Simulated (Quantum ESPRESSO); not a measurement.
# AlIr (P-1) in Quantum ESPRESSO: further runs, part 2 of 2

Quantum ESPRESSO 7.5. Earlier steps stand in the parts before.

## (3) Real-space fields, vdW-DF2

The input, pw.in:

```
&CONTROL
  calculation = 'scf'
  prefix = 'pwscf'
  outdir = './tmp'
  pseudo_dir = './pseudo'
  tprnfor = .true.
  tstress = .true.
  disk_io = 'low'
/
&SYSTEM
  ibrav = 0
  nat = 4
  ntyp = 2
  ecutwfc = 68
  nbnd = 28
  input_dft = 'vdw-df2'
  occupations = 'smearing'
  smearing = 'fd'
  degauss = 0.00367493
/
&ELECTRONS
  conv_thr = 8d-10
  electron_maxstep = 120
  mixing_beta = 0.5
/
ATOMIC_SPECIES
Al    26.9815 Al.upf
Ir   192.2170 Ir.upf
CELL_PARAMETERS angstrom
  -2.9945548500    0.0000000000    0.0000000000
   0.0000000000    2.9945548500    2.9945548500
   0.0000000000    2.9945548500   -2.9945548500
ATOMIC_POSITIONS crystal
Al     0.9626550500    0.7848751800    0.0547333400
Al     0.0373449500    0.7151248200    0.4452666600
Ir     0.3150425200    0.5249218000    0.9270066700
Ir     0.6849574800    0.9750782000    0.5729933300
K_POINTS automatic
11 8 8 0 0 0
```

The input, pp_density.in:

```
&INPUTPP
  prefix = 'pwscf'
  outdir = './tmp'
  filplot = 'density.dat'
  plot_num = 0
/
&PLOT
  nfile = 1
  filepp(1) = 'density.dat'
  iflag = 3
  output_format = 6
  fileout = 'density.cube'
/
```

The input, pp_potential.in:

```
&INPUTPP
  prefix = 'pwscf'
  outdir = './tmp'
  filplot = 'potential.dat'
  plot_num = 11
/
&PLOT
  nfile = 1
  filepp(1) = 'potential.dat'
  iflag = 3
  output_format = 6
  fileout = 'potential.cube'
/
```

The input, pp_elf.in:

```
&INPUTPP
  prefix = 'pwscf'
  outdir = './tmp'
  filplot = 'elf.dat'
  plot_num = 8
/
&PLOT
  nfile = 1
  filepp(1) = 'elf.dat'
  iflag = 3
  output_format = 6
  fileout = 'elf.cube'
/
```

The input, pp_potential_ks.in:

```
&INPUTPP
  prefix = 'pwscf'
  outdir = './tmp'
  filplot = 'potential_ks.dat'
  plot_num = 1
/
&PLOT
  nfile = 1
  filepp(1) = 'potential_ks.dat'
  iflag = 3
  output_format = 6
  fileout = 'potential_ks.cube'
/
```

Potentials or basis: PseudoDojo 0.4.1 SR PBE standard.

The run is started by

```
$ OMP_NUM_THREADS=1 pw.x -in pw.in > pw.out
$ OMP_NUM_THREADS=1 pp.x -in pp_density.in > pp_density.out
$ OMP_NUM_THREADS=1 pp.x -in pp_potential.in > pp_potential.out
$ OMP_NUM_THREADS=1 pp.x -in pp_elf.in > pp_elf.out
$ OMP_NUM_THREADS=1 pp.x -in pp_potential_ks.in > pp_potential_ks.out
```

pw.out:

```text
This program is part of the open-source Quantum ESPRESSO suite
     for quantum simulation of materials; please cite
         "P. Giannozzi et al., J. Phys.:Condens. Matter 21 395502 (2009);
         "P. Giannozzi et al., J. Phys.:Condens. Matter 29 465901 (2017);
         "P. Giannozzi et al., J. Chem. Phys. 152 154105 (2020);
     in publications or presentations arising from this work. More details at

     IMPORTANT: XC functional enforced from input :
     Exchange-correlation= VDW-DF2
                           (   1   4  13   0   2   0   0)
     Any further DFT definition will be discarded
     Please, verify this is what you really want

     Message from routine setup:
     using ibrav=0 with symmetry is DISCOURAGED, use correct ibrav instead

     G-vector sticks info
     --------------------
     sticks:   dense  smooth     PW     G-vecs:    dense   smooth      PW
     Sum         979     979    291                27393    27393    4421

     Using Slab Decomposition

     bravais-lattice index     =            0
     lattice parameter (alat)  =       5.6589  a.u.
     unit-cell volume          =     362.4294 (a.u.)^3
     number of atoms/cell      =            4
     number of atomic types    =            2
     number of electrons       =        40.00
     number of Kohn-Sham states=           28
     kinetic-energy cutoff     =      68.0000  Ry
     charge density cutoff     =     272.0000  Ry
     scf convergence threshold =      8.0E-10
     mixing beta               =       0.5000
     number of iterations used =            8  plain     mixing
     Exchange-correlation= VDW-DF2
                           (   1   4  13   0   2   0   0)

     celldm(1)=   5.658889  celldm(2)=   0.000000  celldm(3)=   0.000000
     celldm(4)=   0.000000  celldm(5)=   0.000000  celldm(6)=   0.000000

     crystal axes: (cart. coord. in units of alat)
               a(1) = (  -1.000000   0.000000   0.000000 )
               a(2) = (   0.000000   1.000000   1.000000 )
               a(3) = (   0.000000   1.000000  -1.000000 )

     reciprocal axes: (cart. coord. in units 2 pi/alat)
               b(1) = ( -1.000000  0.000000  0.000000 )
               b(2) = (  0.000000  0.500000  0.500000 )
               b(3) = (  0.000000  0.500000 -0.500000 )

     PseudoPot. # 1 for Al read from file:
     Al.upf
     Pseudo is Norm-conserving + core correction, Zval =  3.0
     Generated using ONCVPSP code by D. R. Hamann
     Using radial grid of 1876 points,  6 beta functions with:
                l(1) =   0
                l(2) =   0
                l(3) =   1
                l(4) =   1
                l(5) =   2
                l(6) =   2

     PseudoPot. # 2 for Ir read from file:
     Ir.upf
     Pseudo is Norm-conserving + core correction, Zval = 17.0
     Generated using ONCVPSP code by D. R. Hamann
     Using radial grid of 1310 points,  8 beta functions with:
                l(1) =   0
                l(2) =   0
                l(3) =   1
                l(4) =   1
                l(5) =   2
                l(6) =   2
                l(7) =   3
                l(8) =   3

     atomic species   valence    mass     pseudopotential
     Al                3.00    26.98150     Al( 1.00)
     Ir               17.00   192.21700     Ir( 1.00)

      2 Sym. Ops., with inversion, found ( 1 have fractional translation)

   Cartesian axes

     site n.     atom                  positions (alat units)
         1        Al     tau(   1) = (  -0.9626550   0.8396085   0.7301418  )
         2        Al     tau(   2) = (  -0.0373450   1.1603915   0.2698582  )
         3        Ir     tau(   3) = (  -0.3150425   1.4519285  -0.4020849  )
         4        Ir     tau(   4) = (  -0.6849575   1.5480715   0.4020849  )

     number of k points=   354  Fermi-Dirac smearing, width (Ry)=  0.0037

     Number of k-points >= 100: set verbosity='high' to print them.

     Dense  grid:    27393 G-vectors     FFT dimensions: (  30,  48,  48)

     Initial potential from superposition of free atoms

     starting charge      39.9948, renormalised to      40.0000

     %%%%%%%%%%%%%%%%%%%%%%%%%%%%%%%%%%%%%%%%%%%%%%%%%%%%%%%%%%%%%%%%%%%%%%%%
     %                                                                      %
     % You are using vdW-DF, which was implemented by the Thonhauser group. %
     % Please cite the following two papers that made this development      %
     % possible and the two reviews that describe the various versions:     %
     %                                                                      %
     %   T. Thonhauser et al., PRL 115, 136402 (2015).                      %
     %   T. Thonhauser et al., PRB 76, 125112 (2007).                       %
     %   K. Berland et al., Rep. Prog. Phys. 78, 066501 (2015).             %
     %   D.C. Langreth et al., J. Phys.: Condens. Matter 21, 084203 (2009). %
     %                                                                      %
     % If you are calculating stress with vdW-DF, please also cite:         %
     %                                                                      %
     %   R. Sabatini et al., J. Phys.: Condens. Matter 24, 424209 (2012).   %
     %                                                                      %
     %%%%%%%%%%%%%%%%%%%%%%%%%%%%%%%%%%%%%%%%%%%%%%%%%%%%%%%%%%%%%%%%%%%%%%%%

     %%%%%%%%%%%%%%%%%%%%%%%%%%%%%%%%%%%%%%%%%%%%%%%%%%%%%%%%%%%%%%%%%%%%%%%%
     %                                                                      %
     %  vdW-DF NEWS:                                                        %
     %                                                                      %
     %  * vdW-DF3 is now available. DOI: 10.1021/acs.jctc.0c00471           %
     %    use with input_dft = 'vdW-DF3-opt1' or 'vdW-DF3-opt2'             %
     %                                                                      %
     %  * Unscreened and range-separated hybrid vdW-DF-cx functionals       %
     %    DOI: 10.1063/1.4986522 and 10.1088/1361-648X/ac2ad2               %
     %    use with input_dft = 'vdW-DF-cx0'    and 'vdW-DF-ahcx'            %
     %  * Unscreened and range-separated hybrid vdW-DF2-b86r functionals    %
     %    DOI: 10.1063/1.4986522 and DOI: 10.1103/PhysRevX.12.041003        %
     %    use with input_dft = 'vdW-DF2-br0' and 'vdW-DF2-ahbr'             %
     %                                                                      %
     %%%%%%%%%%%%%%%%%%%%%%%%%%%%%%%%%%%%%%%%%%%%%%%%%%%%%%%%%%%%%%%%%%%%%%%%

     Starting wfcs are   28 randomized atomic wfcs

     Self-consistent Calculation

     iteration #  1     ecut=    68.00 Ry     beta= 0.50
     Davidson diagonalization with overlap
     ethr =  1.00E-02,  avg # of iterations =  6.3

     total energy              =    -469.37449363 Ry
     estimated scf accuracy    <       1.01617528 Ry

     iteration #  2     ecut=    68.00 Ry     beta= 0.50
     Davidson diagonalization with overlap
     ethr =  2.54E-03,  avg # of iterations =  2.2

     total energy              =    -469.63695002 Ry
     estimated scf accuracy    <       0.16140621 Ry

     iteration #  3     ecut=    68.00 Ry     beta= 0.50
     Davidson diagonalization with overlap
     ethr =  4.04E-04,  avg # of iterations =  3.3

     total energy              =    -469.66883734 Ry
     estimated scf accuracy    <       0.00845070 Ry

     iteration #  4     ecut=    68.00 Ry     beta= 0.50
     Davidson diagonalization with overlap
     ethr =  2.11E-05,  avg # of iterations =  6.0

     total energy              =    -469.67037251 Ry
     estimated scf accuracy    <       0.00232221 Ry

     iteration #  5     ecut=    68.00 Ry     beta= 0.50
     Davidson diagonalization with overlap
     ethr =  5.81E-06,  avg # of iterations =  2.5

     total energy              =    -469.67080193 Ry
     estimated scf accuracy    <       0.00013774 Ry

     iteration #  6     ecut=    68.00 Ry     beta= 0.50
     Davidson diagonalization with overlap
     ethr =  3.44E-07,  avg # of iterations =  2.9

     total energy              =    -469.67084055 Ry
     estimated scf accuracy    <       0.00001950 Ry

     iteration #  7     ecut=    68.00 Ry     beta= 0.50
     Davidson diagonalization with overlap
     ethr =  4.88E-08,  avg # of iterations =  2.9

     total energy              =    -469.67084599 Ry
     estimated scf accuracy    <       0.00000204 Ry

     iteration #  8     ecut=    68.00 Ry     beta= 0.50
     Davidson diagonalization with overlap
     ethr =  5.10E-09,  avg # of iterations =  2.7

     total energy              =    -469.67084675 Ry
     estimated scf accuracy    <       0.00000015 Ry

     iteration #  9     ecut=    68.00 Ry     beta= 0.50
     Davidson diagonalization with overlap
     ethr =  3.82E-10,  avg # of iterations =  2.7

     total energy              =    -469.67084683 Ry
     estimated scf accuracy    <       0.00000001 Ry

     iteration # 10     ecut=    68.00 Ry     beta= 0.50
     Davidson diagonalization with overlap
     ethr =  3.26E-11,  avg # of iterations =  3.2

     total energy              =    -469.67084684 Ry
     estimated scf accuracy    <          8.3E-10 Ry

     iteration # 11     ecut=    68.00 Ry     beta= 0.50
     Davidson diagonalization with overlap
     ethr =  2.07E-12,  avg # of iterations =  3.0

     End of self-consistent calculation

     Number of k-points >= 100: set verbosity='high' to print the bands.

     the Fermi energy is    18.1592 ev

!    total energy              =    -469.67084684 Ry
     estimated scf accuracy    <          5.1E-11 Ry
     smearing contrib. (-TS)   =      -0.00085085 Ry
     internal energy E=F+TS    =    -469.66999599 Ry

     The total energy is F=E-TS. E is the sum of the following terms:
     one-electron contribution =    -172.05514376 Ry
     hartree contribution      =     108.10743232 Ry
     xc contribution           =     -95.26125365 Ry
     ewald contribution        =    -310.46103091 Ry

     convergence has been achieved in  11 iterations

     Forces acting on atoms (cartesian axes, Ry/au):

     atom    1 type  1   force =     1.02246625    0.78320737    0.97483779
     atom    2 type  1   force =    -1.02246625   -0.78320737   -0.97483779
     atom    3 type  2   force =    -0.94271765   -1.14105384   -0.55869934
     atom    4 type  2   force =     0.94271765    1.14105384    0.55869934

     Total force =     3.197507     Total SCF correction =     0.000052

     Computing stress (Cartesian axis) and pressure

          total   stress  (Ry/bohr**3)                   (kbar)     P=     1961.33
   0.01417530   0.01050709   0.00514446         2085.26     1545.65      756.78
   0.01050709   0.01694027   0.00113430         1545.65     2492.00      166.86
   0.00514446   0.00113430   0.00888304          756.78      166.86     1306.74

=------------------------------------------------------------------------------=
   JOB DONE.
=------------------------------------------------------------------------------=
```

Wall time 16 min (1 thread of AMD EPYC 7R13 (Zen 3), shared host); peak memory 0.62 GiB.

What came out:

- Free energy: -6390.1974 eV
- Pressure: 196.1 GPa
- Largest force: 41.531 eV/Å
- Band gap on the k mesh: none (metal or under the smearing width)

Forces on the atoms (eV/Å):
```
Al   26.289  20.137  25.064
Al  -26.289 -20.137 -25.064
Ir  -24.238 -29.338 -14.365
Ir   24.238  29.338  14.365
```

Stress tensor (GPa, compression positive):
```
208.53 154.56  75.68
154.56 249.20  16.69
 75.68  16.69 130.67
```

Caveat: the potentials were made for another functional, which shifts forces and pressure; the pressure on the cell as given is tens of GPa.

## (4) The reference run

An earlier run on the cell as given: functional PBE; potentials or basis SSSP 1.3 efficiency PBE; cutoff 748 eV; density cutoff 5987 eV; k mesh 9 × 6 × 6; occupations fermi-dirac, width 0.05 eV; no spin polarisation.

* Pressure: 187.0 GPa
* Largest force: 42.645 eV/Å
* Band gap on the k mesh: none (metal or under the smearing width)

## (5) Overview

```tsv
task	level	potentials or basis	k mesh	cutoff (eV)	smearing	diago david ndim	other keys	gap on the mesh (eV)	pressure (GPa)	largest force (eV/Å)
real-space fields	PBE+D3(BJ)	unnamed-code NC SR PBE	9 × 6 × 6	925	fermi-dirac 0.136 eV	3	diago_david_ndim = 3; verbose = yes	none	174.8	41.15
real-space fields	vdW-DF2	PseudoDojo 0.4.1 SR PBE standard	11 × 8 × 8	925	fermi-dirac 0.05 eV	-	k = 11 × 8 × 8	none	196.1	41.53
single point	PBE	SSSP 1.3 efficiency PBE	9 × 6 × 6	748	fermi-dirac 0.05 eV	-	-	none	187.0	42.65
```

Alike in all rows: no spin polarisation; cell as given.

Caveats: the pressure on the cell as given is tens of GPa; forces of over 1 eV/Å show positions far from the minimum, so gaps and moduli don't describe the material at rest (some runs); pairwise dispersion overbinds metals, which lowers pressure and volume (some runs); the potentials were made for another functional, which shifts forces and pressure (some runs).

Total energies depend on the potentials used, so only differences within one code and one set of settings carry meaning.
